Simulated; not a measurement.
Al2Pt:

```
CELL_PARAMETERS angstrom
0.00000 2.95500 2.95500
2.95500 0.00000 2.95500
2.95500 2.95500 0.00000
ATOMIC_POSITIONS crystal
Pt 0.00000 0.00000 0.00000
Al 0.75000 0.75000 0.75000
Al 0.25000 0.25000 0.25000
```

Base run:

* Program: an electronic-structure code
* Functional: PBEsol
* Potentials or basis: all-electron LAPW, scalar-relativistic
* Cutoff: 236 eV (chosen from the basis error)
* Basis error allowed: 0.002 eV/atom
* k mesh: 8 × 8 × 8
* Occupations: fermi-dirac, width 0.05 eV
* Spin: no spin polarisation

Its results: pressure -0.9 GPa.

Problem. After a change of settings the same cell gave: pressure -0.3 GPa. Which change was it?
A. functional from PBEsol to PBE
B. functional from PBEsol to LDA
C. functional from PBEsol to r2SCAN

Solution. C.

Run times: 4 timed runs behind this (inputs of 3 atoms) took 11 to 13 s of wall time each, on 2 threads of Arm Neoverse V2. The hosts were shared with other jobs. The program was a development build.
